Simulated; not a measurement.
# MnPt3 (Pm-3m): reference runs, part 2 of 2

### 3 Single point, PBE, collinear spin, ferromagnetic start (atoms moved at random, drawn with an rms of 0.05 Å)

File input.yaml:

```yaml
crystal:
  lattice:
    - [3.9, 0.0, 0.0]
    - [0.0, 3.9, 0.0]
    - [0.0, 0.0, 3.9]
  atoms:
    - { symbol: Pt, position: [0.505081, 0.493453, 0.003496] }
    - { symbol: Pt, position: [0.503409, -0.014659, 0.503846] }
    - { symbol: Pt, position: [-0.005926, 0.501385, 0.507879] }
    - { symbol: Mn, position: [-0.000666, -0.005411, 0.012076], spin: 4.0 }
kpoints:
  mp_grid: { grid: [7, 7, 7] }
scf:
  occupations: { method: fermi_dirac, width: 0.05 }
hamiltonian:
  xc: pbe
  pseudopotentials: { kind: all_electron, lapw: { basis_error: 0.001 } }
magnetization:
  spin_polarized: true
output:
  forces: true
  stress: true
  eigenvalues: true
  populations: true
```

Potentials or basis: all-electron LAPW, scalar-relativistic.

Launch:

```
$ dft run input.yaml --threads 4 --pin off --max-ram 12288MiB --backend cpu --events-out ev --progress --plain --runs-dir out
```

Standard output:

```text
Warning: RAYON_NUM_THREADS=4 ignored (pool sized by the plan → 4); use --threads N
Pt: projections on atomic orbitals take those of the free atom 1s2 2s2 2p6 3s2 3p6 3d10 4s2 4p6 4d10 4f14 5s2 5p6 5d9 6s1, of charge +0.00 (hamiltonian.pseudopotentials.projection_atoms)
Mn: projections on atomic orbitals take those of the free atom 1s2 2s2 2p6 3s2 3p6 3d5 4s2, of charge +0.00 (hamiltonian.pseudopotentials.projection_atoms)
LAPW: plane waves up to 8.738 Å⁻¹, error target 1.0e-3 eV per atom; small_component_spin mean_spin; Mn in spheres of 1.344 Å, 15 of its electrons in bands, Dirac shells []; Pt in spheres of 1.344 Å, 42 of its electrons in bands, Dirac shells [] (how accurate: hamiltonian.pseudopotentials.lapw.basis_error, Limitations)
[... 77 lines left out ...]
  k-point 1 ↑: bands = ["-277.5485", "-277.5479", "-277.5474", "-277.5468", "-277.5447", "-277.5441", "-277.5127", "-277.5123", "-277.5088", "-277.5038", "-277.5032", "-277.5001", "-277.4893", "-277.4879", "-277.4855", "-72.7967", "-72.7626", "-72.7618", "-55.3051", "-41.2938", "-41.2930", "-41.2899", "-41.2875", "-41.2856", "-41.2830", "-41.2614", "-41.2608", "-41.2602", "-41.2594", "-41.2574", "-41.2569", "-41.2404", "-41.2391", "-41.2369", "-41.2363", "-41.2362", "-41.2357", "-41.2356", "-41.2324", "-41.2323", "-27.1981", "-27.1890", "-27.1838", "-26.9647", "-26.9616", "-26.9550", "-26.8763", "-26.8657", "-26.8653", "-24.0419", "-24.0413", "-24.0404", "16.2055", "18.8852", "19.4099", "19.5446", "19.6306", "19.6866", "19.7000", "22.2041", "22.4553", "22.4699", "23.9259", "24.1384", "24.7323", "24.7351", "25.0471", "25.1922", "25.4987", "25.5672", "25.6237", "25.6309", "26.2612", "26.3343", "28.7611", "28.7753", "33.9302", "34.2694", "36.5252", "36.7776", "36.7926", "37.1730", "37.3006", "38.0368", "38.0663", "41.5294", "44.7612"]
  k-point 2 ↑: bands = ["-277.5485", "-277.5479", "-277.5474", "-277.5468", "-277.5447", "-277.5441", "-277.5127", "-277.5123", "-277.5088", "-277.5038", "-277.5032", "-277.5001", "-277.4893", "-277.4879", "-277.4855", "-72.7927", "-72.7659", "-72.7625", "-55.3051", "-41.2938", "-41.2930", "-41.2898", "-41.2874", "-41.2856", "-41.2831", "-41.2614", "-41.2608", "-41.2602", "-41.2594", "-41.2575", "-41.2569", "-41.2404", "-41.2391", "-41.2368", "-41.2363", "-41.2362", "-41.2357", "-41.2357", "-41.2324", "-41.2323", "-27.1763", "-27.1653", "-27.1386", "-26.9757", "-26.9707", "-26.9545", "-26.9224", "-26.8800", "-26.8795", "-24.0450", "-24.0425", "-24.0416", "16.9525", "19.2829", "19.5825", "19.8949", "20.0980", "20.1460", "20.1645", "21.8233", "22.7262", "22.7400", "23.3337", "23.4023", "23.5712", "24.2842", "24.3153", "24.5043", "24.6758", "24.8985", "24.9081", "25.2109", "25.4981", "26.2666", "30.6454", "30.6586", "33.5876", "33.7165", "35.9511", "35.9565", "36.5212", "37.5374", "39.3499", "39.3789", "39.4124", "42.3410", "44.0202"]
  k-point 171 ↓: bands = ["-277.5320", "-277.5312", "-277.5309", "-277.5302", "-277.5282", "-277.5274", "-277.4932", "-277.4928", "-277.4893", "-277.4890", "-277.4883", "-277.4852", "-277.4793", "-277.4779", "-277.4755", "-72.6751", "-72.6641", "-72.6532", "-51.2033", "-41.2645", "-41.2631", "-41.2618", "-41.2609", "-41.2601", "-41.2578", "-41.2404", "-41.2396", "-41.2385", "-41.2381", "-41.2361", "-41.2354", "-41.2227", "-41.2212", "-41.2187", "-41.2112", "-41.2111", "-41.2106", "-41.2105", "-41.2071", "-41.2071", "-27.0674", "-26.9718", "-26.9405", "-26.9023", "-26.8941", "-26.8052", "-26.7773", "-26.7728", "-26.7501", "-20.0291", "-20.0260", "-20.0256", "18.3961", "19.7538", "20.2955", "20.5882", "20.8001", "21.0124", "21.5909", "21.8968", "21.9926", "22.1109", "23.0506", "23.3648", "23.6724", "24.0453", "24.4520", "24.6051", "25.7461", "26.8080", "27.0993", "27.3805", "27.4631", "27.8985", "31.4460", "31.8473", "32.5459", "33.0530", "37.3591", "37.4511", "38.4844", "38.8738", "39.5382", "40.1590", "42.2751", "42.3813", "43.4587"]
--- Löwdin populations: 4 sites ---
  site symbol       q [e]    m [muB]
     0     Pt     77.9758     0.1399
     1     Pt     77.9750     0.1397
     2     Pt     77.9749     0.1395
     3     Mn     24.4445     3.8811
  spilling = 0.002432 (of n_electrons = 259.000000)
```

populations.tsv:

```text
# site	symbol	l	j	q_up	q_dn
# orbitals = lowdin
# n_electrons = 259.000000
# spilling = 0.002432
# projection_atom_Pt: 1s2 2s2 2p6 3s2 3p6 3d10 4s2 4p6 4d10 4f14 5s2 5p6 5d9 6s1
# projection_atom_Mn: 1s2 2s2 2p6 3s2 3p6 3d5 4s2
0	Pt	0_1S	-	1.000000	1.000000
0	Pt	0_2S	-	0.999996	0.999996
0	Pt	0_3S	-	0.999946	0.999946
0	Pt	0_4S	-	0.999470	0.999462
0	Pt	0_5S	-	0.992293	0.992160
0	Pt	0_6S	-	0.495680	0.529085
0	Pt	1_2P	-	3.000000	3.000000
0	Pt	1_3P	-	3.000000	3.000000
0	Pt	1_4P	-	2.999989	2.999988
0	Pt	1_5P	-	2.998810	2.998669
0	Pt	2_3D	-	5.000000	5.000000
0	Pt	2_4D	-	4.999996	4.999995
0	Pt	2_5D	-	4.571684	4.398650
0	Pt	3_4F	-	6.999997	6.999994
1	Pt	0_1S	-	1.000000	1.000000
1	Pt	0_2S	-	0.999996	0.999996
1	Pt	0_3S	-	0.999946	0.999945
1	Pt	0_4S	-	0.999468	0.999461
1	Pt	0_5S	-	0.992275	0.992142
1	Pt	0_6S	-	0.495710	0.529073
1	Pt	1_2P	-	3.000000	3.000000
1	Pt	1_3P	-	3.000000	3.000000
[... 9 lines left out ...]
2	Pt	0_4S	-	0.999468	0.999460
2	Pt	0_5S	-	0.992271	0.992138
2	Pt	0_6S	-	0.495728	0.529132
2	Pt	1_2P	-	3.000000	3.000000
2	Pt	1_3P	-	3.000000	3.000000
2	Pt	1_4P	-	2.999989	2.999988
2	Pt	1_5P	-	2.998801	2.998660
2	Pt	2_3D	-	5.000000	5.000000
2	Pt	2_4D	-	4.999996	4.999994
2	Pt	2_5D	-	4.571015	4.398433
2	Pt	3_4F	-	6.999997	6.999994
3	Mn	0_1S	-	0.999995	0.999996
3	Mn	0_2S	-	0.999749	0.999786
3	Mn	0_3S	-	0.993396	0.994518
3	Mn	0_4S	-	0.420424	0.445491
3	Mn	1_2P	-	2.999997	2.999997
3	Mn	1_3P	-	2.999534	2.999299
3	Mn	2_3D	-	4.749723	0.842590
```

Wall time 5.9 min (4 threads of Intel Xeon at 2.60GHz (Ice Lake), shared host); peak memory 3.5 GiB.

What came out:

```
Free energy            : -1534401.4747 eV
Pressure               : 5.1 GPa
Largest force          : 0.852 eV/Å
Band gap on the k mesh : none (metal or under the smearing width)
Net moment             : 4.23 μB per cell
Absolute moment        : 4.48 μB per cell
Site moments           : Pt +0.15; Mn +3.82 μB
```

Forces on the atoms (eV/Å):
```
Pt  -0.408 -0.239  0.148
Pt  -0.345  0.741  0.094
Pt   0.626 -0.573 -0.074
Mn   0.127  0.071 -0.168
```

The run has no spin-orbit coupling, so splittings on Pt are missing.
